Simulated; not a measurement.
The system is BaFeO3.

```xyz
5
Lattice="4.0200 0.0000 0.0000 0.0000 4.0200 0.0000 0.0000 0.0000 4.0200" Properties=species:S:1:pos:R:3 pbc="T T T"
Ba    0.0000    0.0000    0.0000
Fe    2.0100    2.0100    2.0100
O     2.0100    0.0000    2.0100
O     0.0000    2.0100    2.0100
O     2.0100    2.0100    0.0000
```

Base run:

- Program: an electronic-structure code
- Functional: PBEsol
- Potentials or basis: built-in PAW
- Cutoff: 420 eV (not typed: the program's choice for these potentials)
- k mesh: 7 × 7 × 7
- Occupations: fermi-dirac, width 0.05 eV
- Spin: no spin polarisation

Its results: band gap on the k mesh none (metal or under the smearing width); pressure -18.0 GPa.

Problem. The run is repeated on the same cell with these changes: spin from no spin polarisation to collinear spin, random start. What comes out?

Solution. Band gap on the k mesh none (metal or under the smearing width); pressure -12.3 GPa; net moment -3.86 μB per cell; site moments Ba -0.01; Fe -2.99; O -0.18 μB.

Caveats: semilocal functionals often make such compounds metallic where correlation or magnetic order opens a gap, which also shifts bond lengths; the PAW data sets come from PBE, with cores solved anew for the run's functional, which leaves a small shift of forces and pressure; a cell with one magnetic atom can't hold antiferromagnetic order, which such compounds often take (some runs).

Of two timed runs behind this (PBEsol single point; inputs of 5 atoms), the shorter took 1.3 s of wall time and the longer 4.6 s, on 2 threads of Arm Neoverse V2. Launch command: `dft run input.yaml --threads 2 --pin off --max-ram 5632MiB --backend cpu --events-out ev --progress --plain --runs-dir out`. The hosts were shared with other jobs. The program was a development build.
